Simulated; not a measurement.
**CuPd under changes of volume**

One of the cells (13.961 Å³/atom); the others are scaled copies at fixed shape and fractional positions:

```
Pd Cu
1.0
     1.51733   -2.19697    0.00000
     1.51733    2.19697    0.00000
     0.00000    0.00000    4.18800
Pd Cu
1 1
Direct
  0.50000 0.50000 0.50000
  0.00000 0.00000 0.00000
```

The cell comes from a database or a generator and needn't be the stable form of this composition.

```yaml
Program: an electronic-structure code
Functional: LDA
Potentials_or_basis: built-in PAW
Cutoff: "420 eV (not typed: the program's choice for these potentials)"
k_mesh: 11 × 11 × 7
Occupations: fermi-dirac, width 0.05 eV
Spin: no spin polarisation
```

```tsv
volume (Å³/atom)	energy over the lowest point (meV/atom)	pressure (GPa)
13.123	0.00	-4.6
13.402	11.14	-8.1
13.682	27.99	-11.2
13.961	49.84	-13.8
14.240	76.02	-16.1
14.519	?	?
14.798	139.19	-19.9
```

Problem. What does the run at 14.519 Å³/atom give?

Solution. Energy over the lowest point 105.97 meV/atom; pressure -18.2 GPa.

Worked out: A Birch-Murnaghan fit of order 3 (a polynomial in V^(-2/3)) to the other rows has its minimum at 12.81 Å³/atom, just outside them, with B0 = V·E''(V) = 201 GPa and B' = 5.2 at fixed shape and positions, which overstates the stiffness. It gives 105.96 meV/atom at 14.519 Å³/atom, against the run's 105.97, and -dE/dV = -18.2 GPa, against -18.2.

Energies are extrapolated to zero smearing.

Caveats: the PAW data sets come from PBE, with cores solved anew for the run's functional, which leaves a small shift of forces and pressure.

Timing: 7 timed runs behind this (LDA single point; inputs of 2 atoms) needed 2.9 to 4.3 s of wall time each (median 3 s), on 2 threads of Arm Neoverse V1. Launch command: `dft run input.yaml --threads 2 --pin off --max-ram 5632MiB --backend cpu --events-out ev --progress --plain --runs-dir out`. The hosts were shared with other jobs. The program was a development build.
